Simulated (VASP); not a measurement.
# W7S16 (a cell with a defect) in VASP: settings compared, part 3 of 3

VASP 6.6.1.

### Step 5. Single point, PBEsol, collinear spin, ferromagnetic start

File INCAR:

```
  PREC = Accurate
  ENCUT = 350
  EDIFF = 1E-5
  ISMEAR = 0
  SIGMA = 0.03
  LREAL = Auto
  LASPH = T
  NELM = 120
  ALGO = Normal
  ISIF = 2
  LWAVE = F
  LCHARG = F
  ISPIN = 2
  MAGMOM = 0 0 0 0 0 0 0 0 0 0 0 0.33 0.33 0.33 0 0 0 0 0 0.33 0.33 0.33 0
  LORBIT = 11
  NUPDOWN = 2
  LMAXMIX = 4
  GGA = PS
  ISYM = 0
  KPAR = 4
```

File KPOINTS:

```
Automatic mesh
0
Gamma
  4 4 2
```

File POSCAR:

```
W7S16                                   
1.0
    6.3064000000      0.0000000000      0.0000000000
   -3.1532000000      5.4615026064      0.0000000000
    0.0000000000      0.0000000000     12.3230000000
  W               S             
     7    16
Direct
     0.1771506134025024    0.8409721136414573    0.2502738557605926
     0.6600889549025040    0.3249395531950378    0.2497920519662818
     0.6608804553168719    0.8409238851361396    0.2505857771280570
     0.3337860276816839    0.1669226493161504    0.7501748566498880
     0.3337040406137868    0.6669051481322475    0.7502554827349326
     0.8338013837364395    0.1669189707087598    0.7501817329051209
     0.8336957549110013    0.6669147962461223    0.7502478524203655
     0.1671394975741160    0.3336980953088542    0.6233829077430999
     0.1670894144387585    0.8335658074901414    0.6232726549598593
     0.6671200945495419    0.3335311366659430    0.6232681530904689
     0.6669566334938563    0.8334706438750920    0.6232404764682387
     0.3306369951306403    0.1720419940258068    0.1257402692338762
     0.3363834546721210    0.6759667711245670    0.1224762715625558
     0.8334429050742788    0.1707436642345659    0.1249104832045659
     0.8333654411781360    0.6697742184694874    0.1270119851808412
     0.1670329206751053    0.3335228446248995    0.8770858235189122
     0.1671397544556909    0.8337423646125665    0.8772155126758974
     0.6671287877075623    0.3335674597071047    0.8772576959265066
     0.6670954745815001    0.8337072285124355    0.8771922471917962
     0.3337121059015805    0.1660321957700346    0.3771072633006525
     0.3300270727145486    0.6625620635178840    0.3740903423899515
     0.8306185797432241    0.1671760712780540    0.3763211221318825
     0.8331156375445402    0.6684903244066546    0.3735081818556499
```

Potentials or basis: VASP PAW PBE potentials, release 64 (W_sv, S).

Run with:

```
cat potpaw_PBE.64/W_sv/POTCAR potpaw_PBE.64/S/POTCAR > POTCAR
mpirun -np 4 vasp_std > vasp.out
```

Wall time 12 min (4 MPI ranks of Intel Xeon Platinum 8559C (Emerald Rapids), shared host); peak memory 0.9 GiB.

The run converged. Its results:

```
Free energy                                           : -181.7617 eV
Pressure                                              : -0.1 GPa
Largest force                                         : 0.141 eV/Å
Net moment                                            : 2.00 μB per cell
Site moments                                          : W +0.15, +0.01, +0.00; S +0.00, +0.13, +0.14, +0.02 μB
Valence electrons inside the program's atomic spheres : W 12.05, 12.08; S 3.70, 3.65, 3.69, 3.66, 3.68
```

Forces on the atoms (eV/Å):
```
W   -0.123 -0.069  0.015
W    0.017  0.134 -0.042
W    0.098 -0.054  0.032
W    0.003  0.004  0.018
W    0.000  0.013  0.008
W   -0.015 -0.003  0.013
W    0.007  0.001  0.000
S    0.001 -0.004 -0.034
S    0.001 -0.003 -0.020
S   -0.003  0.006 -0.014
S   -0.003  0.005 -0.018
S    0.049 -0.011  0.078
S   -0.005  0.079  0.049
S   -0.039 -0.019  0.065
S   -0.010 -0.012 -0.034
S    0.003  0.002  0.021
S   -0.003 -0.002  0.007
S   -0.005 -0.005  0.005
S    0.001 -0.002  0.008
S    0.074 -0.047 -0.039
S    0.006  0.036 -0.089
S   -0.041 -0.050 -0.053
S   -0.013  0.000  0.023
```

Stress tensor (GPa, compression positive):
```
-0.17  0.01  0.02
 0.01 -0.17 -0.09
 0.02 -0.09  0.12
```

Caveat: the PAW data sets were made with another functional, which shifts forces and pressure a little; the total moment is fixed, so each spin has its own Fermi level. Spin-orbit coupling is left out, which matters for the levels of W.

### Step 6. The runs side by side

| task | level | potentials or basis | fixed moment (μB) | cell | k mesh | mesh quality | pressure (GPa) | moment (μB) | largest force (eV/Å) |
| --- | --- | --- | --- | --- | --- | --- | --- | --- | --- |
| relaxation of the atoms | PBEsol | VASP PAW PBE potentials, release 64 (W_sv, S) | 2 | atoms relaxed from: atoms moved at random, drawn with an rms of 0.05 Å | 3 × 3 × 2 | coarse | -0.1 | 2.00 | 0.02 |
| single point | PBEsol | VASP PAW PBE potentials, release 64 (W_sv, S) | - | as given | 3 × 3 × 2 | coarse | -0.3 | 0.10 | 0.27 |
| single point | LDA | VASP PAW LDA potentials, release 64 (W_sv, S) | 2 | as given | 3 × 3 × 2 | coarse | -2.7 | 2.00 | 0.19 |
| single point | PBEsol | VASP PAW PBE potentials, release 64 (W_sv, S) | 2 | as given | 4 × 4 × 2 | not flagged | -0.1 | 2.00 | 0.14 |

Alike in all rows: spin collinear, ferromagnetic start; cutoff (eV) 350; smearing gaussian 0.03 eV.

Caveats: some runs use coarse meshes; the PAW data sets were made with another functional, which shifts forces and pressure a little (some runs); the total moment is fixed, so each spin has its own Fermi level (some runs).

Absolute energies hang on the potentials; compare differences alone.
